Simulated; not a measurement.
**InHg across functionals**

```
In Hg
1.0
     1.78600    1.03115    4.38933
    -1.78600    1.03115    4.38933
     0.00000   -2.06230    4.38933
In Hg
1 1
Direct
  0.50000 0.50000 0.50000
  0.00000 0.00000 0.00000
```

Atom numbers follow the list: In1, Hg2.

The cell is COD entry 2106113, as deposited and not checked against the literature; nothing was relaxed.

Spin–orbit coupling is left out, though it moves levels of the heavy atoms by tenths of an eV or more.

One fixed cell is solved with several functionals by full-potential LAPW, scalar-relativistically. A positive pressure means that the functional wants a larger cell.

Settings: a Γ-centred 11×11×11 k mesh, Fermi–Dirac smearing of 0.05 eV, basis error target 1 meV/atom, no spin polarisation.

| setting | P (GPa) | lowest level at Γ above −25 eV, from the valence-band top or, without a gap, the Fermi level (eV) |
| --- | --- | --- |
| PBE | 4.59 | ? |
| LDA | -1.54 | -14.57 |
| PBEsol | ? | -14.61 |
| r²SCAN | 2.26 | -15.40 |

Q: What belongs in the row "PBEsol", column "P (GPa)"?

A: 0.53.

Q: Give the missing entry: row "PBE", column "lowest level at Γ above −25 eV, from the valence-band top or, without a gap, the Fermi level (eV)".

A: -14.73.

Cost: 4 timed runs behind this (inputs of 2 atoms) needed 39 to 68 s of wall time each, on one thread of Arm Neoverse V1 (where recorded). Launch command of the longest: `dft run input.yaml --threads 1 --pin off --max-ram 2048MiB --backend cpu --events-out ev --progress --plain --runs-dir out`. Some hosts were shared with other jobs. The program was a development build.
